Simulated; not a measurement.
SrHfN2: levels along high-symmetry lines

```
Sr Hf N
1.0
     1.67836    0.96900    5.92203
    -1.67836    0.96900    5.92203
     0.00000   -1.93801    5.92203
Sr Hf N
1 1 2
Direct
  0.00000 0.00000 0.00000
  0.50000 0.50000 0.50000
  0.23263 0.23263 0.23263
  0.76737 0.76737 0.76737
```

Atoms are numbered in the order listed.

Structure from Materials Project entry mp-9383 (possibly hypothetical), not relaxed further.

Spin–orbit coupling is left out, though it moves levels of the heavy atoms by tenths of an eV or more.

Theory: DFT, PBE, all-electron LAPW, scalar-relativistic.

The runs use a Γ-centred 10×10×10 k mesh, Fermi–Dirac smearing of 0.01 eV, basis error target 1 meV/atom, no spin polarisation.

Points in fractions of the reciprocal vectors of this cell: Γ (0, 0, 0), T (0.5, 0.5, 0.5), H2 (0.815, 0.185, 0.5), H0 (0.5, -0.185, 0.185), L (0.5, 0, 0), S0 (0.342, -0.342, 0), S2 (0.658, 0, 0.342), F (0.5, 0, 0.5). The path joins them by straight lines in the order Γ–T–H2–H0–L–Γ–S0–S2–F; legs that retrace an earlier one aren't tabulated. Energies are in eV from the top of the valence band.

Problem. List the levels at Γ between -8 and 6 eV.

Solution. -4.48, -2.90 (×2), -0.20, 0.00 (×2), 2.38, 3.03 (×2), 3.53, 5.39 (×2).

Problem. List the levels at S0 between -8 and 6 eV.

Solution. -3.50, -3.38, -2.79, -1.88, -1.87, -1.44, 2.80, 4.36, 4.53, 5.46.

Problem. List the levels at H2 between -8 and 6 eV.

Solution. -3.46, -3.41, -2.80, -1.90, -1.81, -1.48, 2.73, 4.12, 4.80, 5.54.

Problem. What is the band gap?

Solution. 0.31 eV, indirect from Γ to F (0.5, 0, 0.5) (so small a gap may close at points that the mesh and path miss).

Timing: the run behind this (4 atoms in its input) took 3 min of wall time on one thread (processor not recorded). Command: `dft run input.yaml --threads 1 --pin off --max-ram 4096MiB --backend cpu --events-out ev --progress --plain --runs-dir out`. The program was a development build.
